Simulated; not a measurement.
A 2-atom cell of YN started from a crystallographic database, relaxed with r2SCAN in a plane-wave code. Space group Fm-3m (No. 225), cubic; conventional cell a = 4.896 Å, 14.67 Å³ an atom. Y has 6 N at 2.45 Å; N has 6 Y at 2.45 Å.

The axes x, y and z are those of this cell:
```
Y N
1.0
     0.00000    2.44805    2.44805
     2.44805    0.00000    2.44805
     2.44805    2.44805    0.00000
Y N
1 1
Direct
  0.00000 0.00000 0.00000
  0.50000 0.50000 0.50000
```

Unstrained: The r2SCAN gap is indirect, 0.582 eV (Γ to X), below the direct gap of 0.983 eV at X. With HSE06 the valence top lies at Γ and the conduction bottom at X, 1.094 eV higher; the smallest vertical gap, at X, is 1.561 eV. Meshes: r2SCAN 10×10×10, HSE06 6×6×6. Strains are changes of length per length. After each strain the atoms were relaxed again with r2SCAN within the symmetry that the strain leaves, so tilts or polar shifts that break it weren't tested; points keep the names that they have in the unstrained zone. (Simulation; spin polarisation is off.)

Question: Apply epitaxial +1.17 % in the xy plane, free normal strain -0.58 %. How far does the gap move, against the unstrained cell?

Answer: r2SCAN: the gap goes from 0.582 to 0.526 eV (-0.056 eV); the X points, equivalent before, split by 53 meV, and the conduction bottom lies at those like (1/2, 1/2, 0); with r2SCAN the top three valence levels at Γ, degenerate before, become 1+2 from the top over 73 meV. HSE06: the gap goes from 1.094 to 1.055 eV (-0.039 eV); the X points, equivalent before, split by 53 meV, and the conduction bottom lies at those like (1/2, 1/2, 0). The r2SCAN energy rises by 4.6 meV an atom.

Question: Estimate what biaxial +2.91 % in x and y, z held does to the gap.

Answer: r2SCAN: the gap goes from 0.582 to 0.544 eV (-0.038 eV); the X points, equivalent before, split by 86 meV, and the conduction bottom lies at those like (1/2, 1/2, 0); with r2SCAN the top three valence levels at Γ, degenerate before, become 1+2 from the top over 105 meV. HSE06: the gap goes from 1.094 to 1.083 eV (-0.011 eV); the X points, equivalent before, split by 85 meV, and the conduction bottom lies at those like (1/2, 1/2, 0). The r2SCAN energy rises by 29.6 meV an atom.

Question: Apply isotropic +3.79 % on every length. How far does the gap move, against the unstrained cell?

Answer: r2SCAN: the gap goes from 0.582 to 0.738 eV (+0.156 eV). HSE06: the gap goes from 1.094 to 1.250 eV (+0.156 eV). The r2SCAN energy rises by 89.5 meV an atom.

Question: One strain changed the r2SCAN stress by xx +1.30, yy +0.33, zz +0.33 GPa (compression positive) and the gap by -0.025 eV (r2SCAN), -0.021 eV (HSE06). Which kind of strain was it, and roughly how large?

Answer: Uniaxial -0.38 % along x, other directions held. The pattern of the stress gives the kind; the size needs the stiffness, so it is an estimate.

The meshes of the hybrids are coarse, so their gaps aren't converged to the digits shown.

The splittings at Γ are without spin-orbit coupling, which regroups them where it is of like size or larger.

Wall time of the runs with 2 atoms in the input: r2SCAN single point (5 runs), 1.5 to 2.9 s each; HSE06 single point (5 runs), 20 to 30 s each. They ran on 4 threads of Intel Xeon Platinum 8259CL (Skylake/Cascade Lake). Launch command: `dft run input.yaml --threads 4 --pin off --max-ram 5529MiB --backend cpu --events-out ev --progress --plain --runs-dir out`. Each time covers all that its run computed. The hosts were shared, so the times are rough. The program was a development build.
